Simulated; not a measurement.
**How far is PAW off for YSe?**

```
CELL_PARAMETERS angstrom
0.00000 2.87838 2.87838
2.87838 0.00000 2.87838
2.87838 2.87838 0.00000
ATOMIC_POSITIONS crystal
Y 0.50000 0.50000 0.50000
Se 0.00000 0.00000 0.00000
```

Atom numbers follow the list: Y1, Se2.

Structure from Materials Project entry mp-2637 (possibly hypothetical), not relaxed further.

Spin polarisation is left out, and whether a magnetic state lies lower isn't shown here.

Methods: DFT, r2SCAN, PAW with the program's default frozen-core files, scalar-relativistic; DFT, r2SCAN, all-electron LAPW, scalar-relativistic.

For PAW: a Γ-centred 11×11×11 k mesh, Fermi–Dirac smearing of 0.03 eV, cutoff 500 eV, no spin polarisation; the PAW files were made with PBE, and the program remakes their frozen cores for this functional. LAPW targets a basis error of 0.5 meV/atom. The runs share mesh, smearing and spin set-up. Plane-wave (PAW) pressures include the program's estimate of the Pulay term.

Stress and pressure are positive in compression.

Levels count from the Fermi level.

PAW results:

| quantity | PAW |
| --- | --- |
| pressure (GPa) | 0.15 |
| highest filled level at W (eV) | -5.513 |
| lowest empty level at W (eV) | 0.850 |
| highest filled level at L (eV) | -5.297 |
| lowest empty level at L (eV) | 1.858 |
| highest filled level at Γ (eV) | -0.187 |

What does LAPW (all electrons) give for the same quantities?


```tsv
quantity	LAPW
pressure (GPa)	0.14
highest filled level at W (eV)	-5.514
lowest empty level at W (eV)	0.850
highest filled level at L (eV)	-5.297
lowest empty level at L (eV)	1.857
highest filled level at Γ (eV)	-0.186
```

Timing: of two timed runs behind this (inputs of 2 atoms), the shorter took 9.2 s of wall time and the longer 17 s, on one thread (processor not recorded). The program was a development build.
